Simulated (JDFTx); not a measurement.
# MgBr2 (P-3m1) in JDFTx: equation of state

How stiff is MgBr2 in PBEsol, and what volume does it want? The cell is scaled to several volumes.

All numbers are computed with JDFTx 1.7.0 (patched build); they aren't measurements. Logs are shortened: lines on timing, memory, paths and dates and some standing lists are left out, and cuts for length are marked. The log counts tension as positive stress, the text compression.

## 1. The crystal as given

Symmetry: P-3m1, No. 164, trigonal system. Conventional cell: a = 3.810 Å, b = 3.810 Å, c = 6.260 Å, α = 90.00°, β = 90.00°, γ = 120.00°. Br (site symmetry 3m) has 3 Mg at 2.70 Å as nearest neighbours. Around Mg (site symmetry -3m) lie 6 Br at 2.70 Å.

## 2. Equation of state, PBEsol, 24.66 Å³/atom (volume scaled by 0.94)

MgBr2.in reads:

```
lattice \
    7.0528794462    -3.5264397231     0.0000000000 \
    0.0000000000     6.1079727702     0.0000000000 \
    0.0000000000     0.0000000000    11.5881956257
coords-type Lattice
ion Br     0.6666666667     0.3333333333     0.7500000000 1
ion Br     0.3333333333     0.6666666667     0.2500000000 1
ion Mg     0.0000000000     0.0000000000     0.0000000000 1

ion-species pseudo/Br.upf
ion-species pseudo/Mg.upf
elec-cutoff 42 336
elec-ex-corr gga-PBEsol
kpoint-folding 8 8 5
elec-smearing Fermi 0.0018374661
elec-n-bands 18
electronic-SCF nIterations 100 energyDiffThreshold 1e-09
electronic-minimize nIterations 30 energyDiffThreshold 1e-7
forces-output-coords Cartesian

dump-name run.$VAR
dump End Ecomponents EigStats BandEigs Kpoints Forces Stress ElecDensity Dtot KEdensity
```

Potentials or basis: PseudoDojo-SR-PBEsol-0.4.1-standard with smoothed tails.

On the command line:

```console
jdftx -c 1 -i MgBr2.in -o MgBr2.out
```

Output:

```text
*************** JDFTx 1.7.0 (patched build) ***************

Input parsed successfully to the following command list (including defaults):
[... the input with its defaults ...]

---------- Setting up symmetries ----------

Found 24 point-group symmetries of the bravais lattice
Found 12 space-group symmetries with basis
Applied RMS atom displacement 3.32476e-10 bohrs to make symmetries exact.

---------- Initializing the Grid ----------
R =
[      7.05288     -3.52644            0  ]
[            0      6.10797            0  ]
[            0            0      11.5882  ]
unit cell volume = 499.206
G =
[   0.890868   0.514343         -0  ]
[          0    1.02869          0  ]
[          0         -0   0.542206  ]
Minimum fftbox size, Smin = [  60  60  96  ]
Chosen fftbox size, S = [  60  60  96  ]

---------- Initializing tighter grid for wavefunction operations ----------
R =
[      7.05288     -3.52644            0  ]
[            0      6.10797            0  ]
[            0            0      11.5882  ]
unit cell volume = 499.206
G =
[   0.890868   0.514343         -0  ]
[          0    1.02869          0  ]
[          0         -0   0.542206  ]
Minimum fftbox size, Smin = [  44  44  68  ]
Chosen fftbox size, S = [  48  48  70  ]

---------- Exchange Correlation functional ----------
Initalized PBEsol GGA exchange.
Initalized PBEsol GGA correlation.

---------- Setting up pseudopotentials ----------
Width of ionic core gaussian charges (only for fluid interactions / plotting) set to 0

Reading pseudopotential file 'pseudo/Br.upf':
  'Br' pseudopotential, 'PBESOL' functional
  Generated using ONCVPSP code by D. R. Hamann
  7 valence electrons, 2 orbitals, 6 projectors, 1001 radial grid points, with lMax = 2
    4S    l: 0   occupation:  2.0   eigenvalue: -0.739906
    4P    l: 1   occupation:  5.0   eigenvalue: -0.288675
  Core radius for overlap checks: 1.88 bohrs.

Reading pseudopotential file 'pseudo/Mg.upf':
  'Mg' pseudopotential, 'PBESOL' functional
  Generated using ONCVPSP code by D. R. Hamann
  10 valence electrons, 3 orbitals, 4 projectors, 1001 radial grid points, with lMax = 1
    2S    l: 0   occupation:  2.0   eigenvalue: -2.925002
    2P    l: 1   occupation:  6.0   eigenvalue: -1.710720
    3S    l: 0   occupation:  2.0   eigenvalue: -0.171965
  Core radius for overlap checks: 1.50 bohrs.

Initialized 2 species with 3 total atoms.

Folded 1 k-points by 8x8x5 to 320 k-points.

---------- Setting up k-points, bands, fillings ----------
Reduced to 40 k-points under symmetry.
Computing the number of bands and number of electrons
Calculating initial fillings.
nElectrons:  24.000000   nBands: 18   nStates: 40

----- Setting up reduced wavefunction bases (one per k-point) -----
average nbasis = 6489.828 , ideal nbasis = 6490.039

---------- Setting up ewald sum ----------
Optimum gaussian width for ewald sums = 2.635217 bohr.
Real space sum over 1521 unit cells with max indices [  6  6  4  ]
Reciprocal space sum over 2873 terms with max indices [  6  6  8  ]

---------- Allocating electronic variables ----------
Initializing wave functions:  linear combination of atomic orbitals
Note: number of bands (18) exceeds available atomic orbitals (13)
Br pseudo-atom occupations:   s ( 2 )  p ( 5 )
Mg pseudo-atom occupations:   s ( 2 2 )  p ( 6 )
	FillingsUpdate:  mu: +0.249129236  nElectrons: 24.000000
LCAOMinimize: Iter:   0  F: -86.4157790906014753  |grad|_K:  2.613e-03  alpha:  1.000e+00
	FillingsUpdate:  mu: +0.252179642  nElectrons: 24.000000
LCAOMinimize: Iter:   1  F: -86.4465885865409689  |grad|_K:  8.381e-05  alpha:  6.445e-01  linmin: -2.635e-02  cgtest:  7.091e-02
LCAOMinimize: Encountered beta<0, resetting CG.
	FillingsUpdate:  mu: +0.251671495  nElectrons: 24.000000
LCAOMinimize: Iter:   2  F: -86.4466263610308516  |grad|_K:  2.710e-06  alpha:  8.311e-01  linmin:  4.414e-02  cgtest: -1.412e-01
	FillingsUpdate:  mu: +0.251678847  nElectrons: 24.000000
LCAOMinimize: Iter:   3  F: -86.4466264014818933  |grad|_K:  6.707e-07  alpha:  8.713e-01  linmin:  1.291e-04  cgtest:  1.003e-01
	FillingsUpdate:  mu: +0.251680334  nElectrons: 24.000000
LCAOMinimize: Iter:   4  F: -86.4466264036235827  |grad|_K:  5.509e-08  alpha:  7.348e-01  linmin: -7.193e-05  cgtest: -4.581e-03
LCAOMinimize: Converged (|Delta F|<1.000000e-06 for 2 iters).

-------- Electronic minimization -----------
Will mix electronic density at each iteration.
	FillingsUpdate:  mu: +0.251680334  nElectrons: 24.000000
	FillingsUpdate:  mu: +0.234882401  nElectrons: 24.000000
SCF: Cycle:  0   F: -86.425942635546591   dF: +2.068e-02   |Residual|: 1.656e-01   |deigs|: 1.480e-01
	FillingsUpdate:  mu: +0.236643957  nElectrons: 24.000000
SCF: Cycle:  1   F: -86.543008573193447   dF: -1.171e-01   |Residual|: 5.482e-02   |deigs|: 2.507e-02
	FillingsUpdate:  mu: +0.238935156  nElectrons: 24.000000
SCF: Cycle:  2   F: -86.566070653090009   dF: -2.306e-02   |Residual|: 1.802e-02   |deigs|: 1.542e-02
	FillingsUpdate:  mu: +0.240910269  nElectrons: 24.000000
SCF: Cycle:  3   F: -86.566805934481039   dF: -7.353e-04   |Residual|: 5.146e-03   |deigs|: 4.795e-03
	FillingsUpdate:  mu: +0.241734401  nElectrons: 24.000000
SCF: Cycle:  4   F: -86.566895613377056   dF: -8.968e-05   |Residual|: 2.664e-03   |deigs|: 1.842e-03
	FillingsUpdate:  mu: +0.242356149  nElectrons: 24.000000
SCF: Cycle:  5   F: -86.566901038158022   dF: -5.425e-06   |Residual|: 4.178e-04   |deigs|: 6.231e-04
	FillingsUpdate:  mu: +0.242453745  nElectrons: 24.000000
SCF: Cycle:  6   F: -86.566901522386530   dF: -4.842e-07   |Residual|: 2.067e-04   |deigs|: 8.834e-05
	FillingsUpdate:  mu: +0.242470252  nElectrons: 24.000000
SCF: Cycle:  7   F: -86.566901591956963   dF: -6.957e-08   |Residual|: 1.044e-04   |deigs|: 4.418e-05
	FillingsUpdate:  mu: +0.242478842  nElectrons: 24.000000
SCF: Cycle:  8   F: -86.566901609484475   dF: -1.753e-08   |Residual|: 1.336e-05   |deigs|: 1.550e-05
	FillingsUpdate:  mu: +0.242479544  nElectrons: 24.000000
SCF: Cycle:  9   F: -86.566901612358592   dF: -2.874e-09   |Residual|: 7.829e-06   |deigs|: 1.031e-05
	FillingsUpdate:  mu: +0.242479559  nElectrons: 24.000000
SCF: Cycle: 10   F: -86.566901613295357   dF: -9.368e-10   |Residual|: 3.329e-06   |deigs|: 1.003e-05
	FillingsUpdate:  mu: +0.242479129  nElectrons: 24.000000
SCF: Cycle: 11   F: -86.566901613555842   dF: -2.605e-10   |Residual|: 8.668e-07   |deigs|: 8.411e-06
SCF: Converged (|Delta E|<1.000000e-09 for 2 iters).

Setting wave functions to eigenvectors of Hamiltonian

# Stress tensor in Cartesian coordinates [Eh/a0^3]:
[  -6.9637e-05            0            0  ]
[            0  -6.9637e-05            0  ]
[            0            0 -3.40954e-05  ]

# Ionic positions in lattice coordinates:
ion Br   0.666666666666667   0.333333333333333   0.750000000000000 1
ion Br   0.333333333333333   0.666666666666667   0.250000000000000 1
ion Mg   0.000000000000000  -0.000000000000000   0.000000000000000 1

# Forces in Cartesian coordinates:
force Br  -0.000000000000000   0.000000000000000   0.001734378991108 1
force Br   0.000000000000000   0.000000000000000  -0.001734378991108 1
force Mg  -0.000000000000000   0.000000000000000  -0.000000000000000 1

# Energy components:
   Eewald =      -45.9175062920063510
       EH =       30.2594418592773664
     Eloc =      -86.1778460781277431
      Enl =      -13.6436997951071959
      Exc =      -18.1535430428603455
 Exc_core =        4.3349431275623216
       KE =       42.7313086077060902
-------------------------------------
     Etot =      -86.5669016135558422
       TS =        0.0000000000000066
-------------------------------------
        F =      -86.5669016135558422

IonicMinimize: Iter:   0  F: -86.566901613555842  |grad|_K:  8.176e-04
IonicMinimize: None of the convergence criteria satisfied after 0 iterations.

#--- Lowdin population analysis ---
# oxidation-state Br -0.597 -0.597
# oxidation-state Mg +1.404

Dumping 'run.eigStats' ...
	eMin: -2.591806 at state 2 ( [ +0.000000 +0.000000 +0.400000 ] spin 0 )
	HOMO: +0.126478 at state 0 ( [ +0.000000 +0.000000 +0.000000 ] spin 0 )
	mu  : +0.242479
	LUMO: +0.287531 at state 0 ( [ +0.000000 +0.000000 +0.000000 ] spin 0 )
	eMax: +0.545318 at state 16 ( [ +0.000000 +0.375000 -0.400000 ] spin 0 )
	HOMO-LUMO gap: +0.161053
	Optical gap  : +0.161053 at state 0 ( [ +0.000000 +0.000000 +0.000000 ] spin 0 )
Done!
[note: mu as printed may lie anywhere between the filled and the empty levels]
```

Run time: 1.9 min. Hardware: 1 thread of Intel Xeon 6975P-C (Granite Rapids), shared host; peak memory 0.32 GiB.

What came out:

| Quantity | Value |
| --- | --- |
| Free energy | -2355.6054 eV |
| Pressure | 1.7 GPa |
| Largest force | 0.089 eV/Å |
| Band gap on the k mesh | 4.38 eV, direct |
| Loewdin charges | Br -0.60; Mg +1.40 e |

Caveat: an odd mesh through Γ misses points on the zone boundary, where band edges often lie; the cell's inner coordinates are idealised or old, which leaves forces on the atoms; this functional lacks dispersion, which binds the layers, so the pressure and a relaxed spacing across them are unreliable.

## 3. Equation of state, PBEsol, 25.18 Å³/atom (volume scaled by 0.96)

Edit MgBr2.in of step 2 so:

```diff
@@ -1,5 +1,5 @@
 lattice \
-    7.0528794462    -3.5264397231     0.0000000000 \
-    0.0000000000     6.1079727702     0.0000000000 \
-    0.0000000000     0.0000000000    11.5881956257
+    7.1025492479    -3.5512746239     0.0000000000 \
+    0.0000000000     6.1509880802     0.0000000000 \
+    0.0000000000     0.0000000000    11.6698053258
 coords-type Lattice
@@ -21,2 +21,2 @@
 dump-name run.$VAR
-dump End Ecomponents EigStats BandEigs Kpoints Forces Stress ElecDensity Dtot KEdensity
+dump End Ecomponents EigStats BandEigs Kpoints Forces Stress
```

Potentials or basis: PseudoDojo-SR-PBEsol-0.4.1-standard with smoothed tails.

On the command line:

```console
jdftx -c 1 -i MgBr2.in -o MgBr2.out
```

Wall time 2.1 min (1 thread of Intel Xeon 6975P-C (Granite Rapids), shared host); peak memory 0.31 GiB.

It converged, with:

```
Free energy            : -2355.6173 eV
Pressure               : 0.7 GPa
Largest force          : 0.200 eV/Å
Band gap on the k mesh : 4.29 eV, direct
Loewdin charges        : Br -0.60; Mg +1.40 e
```

Caveat: an odd mesh through Γ misses points on the zone boundary, where band edges often lie; the cell's inner coordinates are idealised or old, which leaves forces on the atoms; this functional lacks dispersion, which binds the layers, so the pressure and a relaxed spacing across them are unreliable.

[end of part 1 of 2]
